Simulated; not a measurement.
# Notes on VCoSi

```
V Co Si
1.0
     5.95049    0.00000    0.00000
     0.00000    3.59452    0.00000
     0.00000    0.00000    6.85242
V Co Si
4 4 4
Direct
  0.02500 0.25000 0.82161
  0.47500 0.75000 0.32161
  0.52500 0.25000 0.67839
  0.97500 0.75000 0.17839
  0.14461 0.25000 0.43990
  0.35539 0.75000 0.93990
  0.64461 0.25000 0.06010
  0.85539 0.75000 0.56010
  0.26660 0.25000 0.12430
  0.23340 0.75000 0.62430
  0.76660 0.25000 0.37570
  0.73340 0.75000 0.87570
```

Method: PBE, no spin polarisation; PAW, plane waves to 420 eV, 6×9×5 Γ-centred mesh, fermi-dirac occupations (width 0.1 eV), atoms fixed.

Question: Give the Bader charges.

Answer: Bader charges in e: V +1.03, Co -0.66, Si -0.37. In the mean V gives up most and Co takes most.

Question: Which atom feels the largest force, and which way?

Answer: The largest is on Si9 (and as large on other atoms): 0.10 eV/Å, components (0.08, 0.00, -0.05). It makes 60° with the line to a nearest neighbour, Co6 at 2.26 Å.

Question: What does the stress say?

Answer: The pressure is -2.8 GPa (compression positive), so with the atoms held at these fractions the cell would first shrink. The principal stresses -3.6, -2.8, -2.1 GPa differ, so its shape would change too.

Question: Is there a gap?

Answer: It is a metal, with about 7.9 states/eV a cell as the mean within 0.25 eV of the Fermi level, mostly V d (55 %) and Co d (38 %).

Origin: a database entry at a rescaled volume. Caveats: no spin polarisation, so a magnetic state may lie lower.

The run behind this (12 atoms in its input) took 3.7 min on one thread (processor not recorded). The program was a development build.
